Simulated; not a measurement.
# Troubleshooting: CaF₂

CaF₂ is taken as a measured crystal structure (space group Fm-3m), 3 atoms in the cell. Source: COD entry 5000222; the sample's temperature and pressure aren't taken into account, and it need not be the stable phase.

Computed with DFT, PBE, PAW, plane waves, scalar-relativistic (development build ahead of 0.2.0).

```yaml
crystal:
  lattice:
    - [0.0, 2.73125, 2.73125]
    - [2.73125, 0.0, 2.73125]
    - [2.73125, 2.73125, 0.0]
  atoms:
    - { symbol: Ca, position: [0.0, 0.0, 0.0] }
    - { symbol: F, position: [0.25, 0.25, 0.25] }
    - { symbol: F, position: [0.75, 0.75, 0.75] }
hamiltonian:
  xc: pbe
  pseudopotentials: { kind: paw }
basis:
  ecutwfc: 420
kpoints:
  mp_grid: { grid: [6, 6, 6] }
scf:
  occupations: { method: gaussian, width: 0.1 }
  lower_state_search: "off"
  algorithm: density_mixing
  max_iter: 100
  mixing: { algorithm: anderson, ndim: 1, beta: 0.9, preconditioner: none }
output:
  forces: true
  stress: true
```

The starting density is a sum of atomic densities corrected by a trained network, so it is already close to self-consistency.

Gaps of semilocal functionals run low against measured ones.

Command:
```sh
dft run input.yaml --threads 2 --pin off --max-ram 5120MiB --backend cpu --events-out ev --progress --plain --runs-dir out
```

It took 13 s on 2 threads of Intel(R) Xeon(R) CPU @ 2.60GHz (Ice Lake) (shared host), peak memory 0.3 GiB.

```csv
iteration,Harris–Foulkes energy + 3440 (eV),density residual (eV)
1,0.1963,2.60e-04
2,0.1957,1.66e-03
3,0.1947,4.82e-03
4,0.1919,1.42e-02
5,0.1835,4.15e-02
6,0.1593,1.23e-01
10,-2.4658,9.77e+00
16,-1343.8599,3.55e+03
19,-2439.0082,3.47e+03
28,-1328.6674,3.47e+03
37,-2443.7564,3.47e+03
46,-1328.6685,3.47e+03
55,-2443.7650,3.47e+03
64,-1328.6698,3.47e+03
73,-2443.7587,3.47e+03
82,-1328.6697,3.47e+03
91,-2443.7525,3.47e+03
96,-1328.6709,3.47e+03
97,-2443.7513,3.47e+03
98,-1328.6716,3.47e+03
99,-2443.7593,3.47e+03
100,-1328.6771,3.47e+03
```

The run ends with: did not converge after 100 iterations: dr2 = 3.47e3 (threshold 1.00e-7), under the density mixer `anderson` [...]

What is the cause, and what cures it?

The run falls into a cycle of 2 steps and the residual stays around 3e+03 eV: the energy estimate swings by 1100 eV, as each step overshoots and the next one undoes it. The setting at fault is “linear mixing, β 0.9, no preconditioner”: with the default settings (MSR1 mixing, preconditioner none) the same cell converges in 6 iterations, with a gap of 7.30 eV on the k-mesh. Simple mixing is stable only while β stays under 2 divided by the largest eigenvalue of the (preconditioned) dielectric matrix; here it overshoots. Changes that cure it: mixing history raised to 8 (6 iterations); β lowered to 0.225 (11 iterations); a switch to direct minimisation allowed after 20 iterations, with a limit of 100 (29 iterations); Kerker preconditioner added (20 iterations).
